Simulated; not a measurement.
The calculation used DFT PBE, scalar-relativistic, plane waves, PAW, and for the lanthanide a 4f-in-core norm-conserving potential. Cutoff 690 eV, Γ-centred meshes of about 0.25 Å⁻¹ or finer for metals and 0.3 Å⁻¹ for insulators (2π included), Gaussian smearing. No spin polarisation.

This relaxed HoRh cell comes from a structure search over trial cells.

```yaml
crystal:
  lattice:
    - [3.40635, 0.00000, 0.00000]
    - [0.00000, 3.40635, 0.00000]
    - [0.00000, 0.00000, 3.40635]
  atoms:
    - { symbol: Ho, position: [0.00000, 0.00000, 0.00000] }
    - { symbol: Rh, position: [0.50000, 0.50000, 0.50000] }
```

Task: Is this structure dynamically stable?

Result: As far as tested, yes. The phonons on a 4×4×4 q mesh of the computed 2-atom cell show no imaginary mode. (Phonon run: 16×16×16 k mesh, Gaussian smearing of 0.10 eV.) With atoms moved at random, it ended within 5 meV/atom of its own energy, in a cell of lower symmetry. The optical modes at Γ lie at 123 cm⁻¹, and the highest mode on the mesh lies at 152 cm⁻¹. The cell is of the caesium chloride type. Ho is surrounded by 8 Rh at 2.95 Å and 6 Ho at 3.41 Å; Rh is surrounded by 8 Ho at 2.95 Å and 6 Rh at 3.41 Å. It has the structure into which a cell as deposited in COD relaxes. The phonon run warned that its eigensolver hadn't fully converged.

Phonons of metals hang on the k mesh and the smearing.

The lanthanide is trivalent by construction, without f bands, f moments or other valences.

Wall time of the runs, where recorded: PBE cell relaxation (3 runs, 2 atoms), 41 to 59 s each on one thread; PBE phonon run, 28 min on 3 threads. They ran on Arm Neoverse V1. Launch command of the longest: `dft run input.yaml --threads 3 --pin off --max-ram 8448MiB --backend cpu --events-out ev --progress --plain --runs-dir out`. The times give a sense of scale, and aren't a controlled comparison. The hosts were shared, and the program was a development build.
